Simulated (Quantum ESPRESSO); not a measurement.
TaS2:

```xyz
6
Lattice="3.3140 0.0000 0.0000 -1.6570 2.8700 0.0000 0.0000 0.0000 12.0970" Properties=species:S:1:pos:R:3 pbc="T T T"
Ta    0.0000    0.0000    3.0242
Ta    0.0000    0.0000    9.0727
S     0.0000    1.9133    1.4662
S     1.6570    0.9567    7.5147
S     0.0000    1.9133    4.5823
S     1.6570    0.9567   10.6308
```

Base run:

- Program: Quantum ESPRESSO 7.5
- Functional: LDA
- Potentials or basis: PseudoDojo 0.4.1 SR LDA standard
- Cutoff: 789 eV
- Density cutoff: 3157 eV
- k mesh: 7 × 7 × 2
- Occupations: gaussian, width 0.05 eV
- Spin: collinear spin, antiferromagnetic start
- Starting moments: [1.0, -1.0, 0.0, 0.0, 0.0, 0.0] μB
- Hubbard terms: Ta d U = 1 eV

Its results: band gap on the k mesh none (metal or under the smearing width); pressure -5.6 GPa; net moment 0.00 μB per cell; largest force 0.459 eV/Å.

Question: The run is repeated on the same cell with these changes: hubbard terms from Ta d U = 1 eV to Ta d U = 3 eV. What comes out?

Answer: Band gap on the k mesh none (metal or under the smearing width); pressure -6.0 GPa; net moment 0.00 μB per cell; site moments Ta +0.35, -0.35; S +0.01, -0.01 μB; largest force 0.575 eV/Å.

Of two timed runs behind this (LDA+U single point; inputs of 6 atoms), the shorter needed 83 s of wall time and the longer 2.1 min, on 2 MPI ranks of Arm Neoverse V1. Launch command: `OMP_NUM_THREADS=1 mpirun -n 2 pw.x -nk 2 -in pw.in > pw.out`. The hosts were shared, so the times are rough.
